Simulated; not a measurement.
# All-electron card of VS

```
V S
1.0
     3.34000    0.00000    0.00000
    -1.67000    2.89252    0.00000
     0.00000    0.00000    5.78500
V S
2 2
Direct
  0.00000 0.00000 0.00000
  0.00000 0.00000 0.50000
  0.33333 0.66667 0.25000
  0.66667 0.33333 0.75000
```

Atoms are numbered in the order listed.

The cell comes from COD entry 1010579, which wasn't checked; take it as a given geometry. It is an old determination, and later ones may differ.

Methods: DFT, PBE, all-electron LAPW, scalar-relativistic; DFT, PBE, PAW with the program's default frozen-core files, scalar-relativistic.

For LAPW: a Γ-centred 13×13×7 k mesh, Fermi–Dirac smearing of 0.05 eV, basis error target 1 meV/atom, spin-polarised from start moments V1 1.5, V2 1.5 μB (the moments died away, and the run ended non-magnetic). PAW takes a cutoff of 420 eV at this cell. The runs share mesh, smearing and spin set-up. Values come from LAPW unless marked.

| Item | Value |
| --- | --- |
| Density of states at the Fermi level (0.2 eV bin) | 4.04 states/eV per cell |
| Pressure at this cell | -37.6 kbar |
| Band gap | none: bands cross the Fermi level, a metal |
| Bader charges (from the PAW run) | V1 +1.23, S3 -1.23 e |
| Volume per atom | 94.3 bohr³ |

Problem. Predict this quantity. Stress xx, yy, zz (compression positive).

Solution. -9.01, -9.01, 6.74 GPa.

Problem. Predict this quantity. Löwdin charges (with 0.41 e of the cell spilling out of the atomic basis, so their sizes and signs hang on that basis).

Solution. V1 0.44, S3 -0.24 e.

Of two timed runs behind this (inputs of 4 atoms), the shorter took 84 s of wall time and the longer 3.9 min, on one thread (processor not recorded). The program was a development build.
